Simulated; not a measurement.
## A series in volume scale on CdTe

Results calculated with an electronic-structure code, not measured. Free energy against uniform scaling of the volume at fixed shape and fractions; periodic cell, basis, potentials, k mesh and filling as listed.

The cell before it is scaled or strained (space group Cmcm, No. 63):
```
CELL_PARAMETERS angstrom
3.06530 -3.09460 0.00000
3.06530 3.09460 0.00000
0.00000 0.00000 6.09060
ATOMIC_POSITIONS crystal
Cd 0.27703 0.72297 0.75000
Cd 0.72297 0.27703 0.25000
Te 0.76614 0.23386 0.75000
Te 0.23386 0.76614 0.25000
```

Settings of every row: functional LDA; dispersion none; potentials PAW; wave cutoff 571.44 eV; density cutoff 2285.8 eV; k mesh 6x6x4; k shift 0x0x0; occupations fermi dirac; smearing width 0.1 eV; spin none.

Limits: coarse k mesh, up to 40 meV an atom off; minimum outside the range; no spin-orbit coupling, which can matter with elements this heavy; the cell comes from a prototype or a list of computed structures and needn't be the stable phase.

```csv
row,volume scale,V (Å³/atom),energy above lowest point (meV/atom)
1,0.92,26.576,0
2,0.9467,27.348,8.8
3,0.9733,28.116,24.2
4,1,28.887,45.1
5,1.0267,29.659,?
6,1.0533,30.427,99.7
7,1.08,31.198,132.1
```

Question: what energy above lowest point should row 5 give?

Worked fit of energy above lowest point. Take u = (V_r/V)^(2/3) − 1 with V_r = 28.502 Å³ an atom, which is twice the finite (Eulerian) strain; such expansions in the strain, on which the Birch-Murnaghan equation of state is built, carry the rest volume and the bulk modulus. The shown rows have u = 0.04775, 0.02794, 0.00913, -0.00891, -0.04264, -0.05847. Least squares give energy above lowest point = 34.02 − 1160.9 × u + 9137 × u² + 5219 × u³ meV/atom; a parabola predicts inner rows, each left out in turn, worse (root mean square 0.24 against 0.053 meV/atom). All shown rows lie on it to the printed digit. The withheld row has u = -0.02618, so the fit gives 34.02 − 1160.9 × (-0.02618) + 9137 × (-0.02618)² + 5219 × (-0.02618)³ = 70.6 meV/atom.

The calculation gave 70.5 meV/atom. The fit lies 0.1 meV/atom (0.076 % of the column's range) above it, one unit of the last digit.

Cost: 7 timed runs behind this (inputs of 4 atoms) took 8.4 to 9.8 s of wall time each (median 8.8 s), on one thread of Arm Neoverse V2. The hosts were shared, so the times are rough. The program was a development build.
